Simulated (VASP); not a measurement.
The system is TiSe.

```
CELL_PARAMETERS angstrom
3.55900 0.00000 0.00000
-1.77950 3.08218 0.00000
0.00000 0.00000 6.22000
ATOMIC_POSITIONS crystal
Ti 0.00000 0.00000 0.00000
Ti 0.00000 0.00000 0.50000
Se 0.33333 0.66667 0.25000
Se 0.66667 0.33333 0.75000
```

Base run:

```yaml
Program: VASP 6.6.1
Functional: PBE
Potentials_or_basis: VASP PAW PBE potentials, release 64 (Ti_sv, Se)
Cutoff: 520 eV
k_mesh: 6 × 6 × 3
Occupations: fermi-dirac, width 0.05 eV
Spin: collinear spin, typed start
Starting_moments: "[1.0, 1.0, 0.0, 0.0] μB"
```

Its results: band gap on the k mesh none (metal or under the smearing width); pressure 4.6 GPa; net moment 0.24 μB per cell.

Problem. The run is repeated on the same cell with these changes: moments at the start from [1.0, 1.0, 0.0, 0.0] to [1.0, -1.0, 0.0, 0.0]. What comes out?

Solution. Band gap on the k mesh none (metal or under the smearing width); pressure 4.6 GPa; net moment 0.00 μB per cell.

Cost: two timed runs behind this (PBE single point; inputs of 4 atoms) took 1.9 min of wall time each, on one MPI rank of AMD EPYC 7R13 (Zen 3). Launch command: `mpirun -np 1 vasp_std > vasp.out`. The hosts were shared with other jobs, which can slow a run.
